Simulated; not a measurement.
Set up this calculation, as the native input.

```
Task                : single point
Functional          : PBE
Potentials or basis : built-in PAW
Cutoff              : 420 eV (not typed: the program's choice for these potentials)
k mesh              : 8 × 8 × 8
Occupations         : gaussian, width 0.05 eV
Spin                : no spin polarisation
```

The system is SnAs.

```
CELL_PARAMETERS angstrom
0.00000 2.84050 2.84050
2.84050 0.00000 2.84050
2.84050 2.84050 0.00000
ATOMIC_POSITIONS crystal
Sn 0.00000 0.00000 0.00000
As 0.50000 0.50000 0.50000
```

One way to write it, as run:

input.yaml

```yaml
crystal:
  lattice:
    - [0.0, 2.8405, 2.8405]
    - [2.8405, 0.0, 2.8405]
    - [2.8405, 2.8405, 0.0]
  atoms:
    - { symbol: Sn, position: [0.0, 0.0, 0.0] }
    - { symbol: As, position: [0.5, 0.5, 0.5] }
hamiltonian:
  xc: pbe
  pseudopotentials: { kind: paw }
kpoints:
  mp_grid: { grid: [8, 8, 8] }
scf:
  occupations: { method: gaussian, width: 0.05 }
output:
  forces: true
  stress: true
  eigenvalues: true
  write_density: true
  write_potential: true
  elf: true
  volumetric_format: npy
```

Potentials or basis: built-in PAW.

Command:

```console
$ dft run input.yaml --threads 2 --pin off --max-ram 5632MiB --backend cpu --events-out ev --progress --plain --runs-dir out
```

It gave:

```json
{"Pressure": "4.9 GPa", "Band gap on the k mesh": "none (metal or under the smearing width)"}
```

Wall time 0.79 s on 2 threads of Intel(R) Xeon(R) Platinum 8375C CPU @ 2.90GHz (Ice Lake), with other jobs on the host, peak memory 0.39 GiB.
